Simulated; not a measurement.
The cell is Na3OBr (Pm-3m) from a database structure; cell and atoms were relaxed with r2SCAN. It is cubic, Pm-3m (No. 221); a = 4.536 Å in the conventional setting, 18.66 Å³ an atom. Na is surrounded by 2 O at 2.27 Å and 4 Br at 3.21 Å; Br is surrounded by 12 Na at 3.21 Å; O is surrounded by 6 Na at 2.27 Å.

```cif
data_structure
_symmetry_space_group_name_H-M 'Pm-3m'
_symmetry_Int_Tables_number 221
_cell_length_a 4.5358
_cell_length_b 4.5358
_cell_length_c 4.5358
_cell_angle_alpha 90.000
_cell_angle_beta 90.000
_cell_angle_gamma 90.000
_cell_volume 93.32
loop_
_atom_site_label
_atom_site_type_symbol
_atom_site_symmetry_multiplicity
_atom_site_Wyckoff_symbol
_atom_site_fract_x
_atom_site_fract_y
_atom_site_fract_z
_atom_site_occupancy
Na1 Na 3 c 0.00000 0.50000 0.50000 1
Br1 Br 1 a 0.00000 0.00000 0.00000 1
O1 O 1 b 0.50000 0.50000 0.50000 1
```

3 runs of the program on this cell differ in the functional (and in the settings that go with it). Levels are in eV from each run's valence top; v1 is the last filled band, c1 the first empty one.

Run A, mean stress -0.6 GPa (compression positive):
```
point     v4     v3     v2     v1    c1    c2
    Γ  -2.79   0.00   0.00   0.00  4.47  7.31
    X  -2.65  -0.75  -0.19  -0.19  6.74  7.93
    M  -2.59  -0.27  -0.27  -0.16  7.00  7.18
```

Run B, mean stress +0.4 GPa (compression positive):
```
point     v4     v3     v2     v1    c1    c2
    Γ  -2.71   0.00   0.00   0.00  4.09  7.01
    X  -2.56  -0.79  -0.20  -0.20  6.40  7.65
    M  -2.50  -0.28  -0.28  -0.16  6.68  6.79
```

Run C, mean stress +0.4 GPa (compression positive):
```
point     v4     v3     v2     v1    c1    c2
    Γ  -2.71   0.00   0.00   0.00  3.38  6.28
    X  -2.57  -0.77  -0.19  -0.19  5.66  6.92
    M  -2.50  -0.27  -0.27  -0.15  5.95  6.05
```

Question: Match the runs to HSE06, PBE0, r2SCAN0.

Answer: A is r2SCAN0, B is PBE0, C is HSE06. In order of the gap: HSE06 3.38, PBE0 4.09, r2SCAN0 4.47 eV.

Spin-unpolarised throughout; all numbers are computed.

The runs are scalar-relativistic, without spin-orbit coupling.

The program warns that its thresholds are loose for a hybrid's stress.

The meshes of the hybrids are coarse, so their gaps aren't converged to the digits shown.

Wall times with 5 atoms in the input: PBE band structure, 1.7 s; PBE relaxation, 5.1 s; r2SCAN relaxation, 9.6 s; HSE06 single point, 22 s; PBE0 single point, 23 s; r2SCAN0 single point, 32 s. They ran on 4 threads of Arm Neoverse V1. Launch command: `dft run input.yaml --threads 4 --pin off --max-ram 5529MiB --backend cpu --events-out ev --progress --plain --runs-dir out`. The times give a sense of scale, and aren't a controlled comparison. The hosts were shared, so the times are rough. The program was a development build.
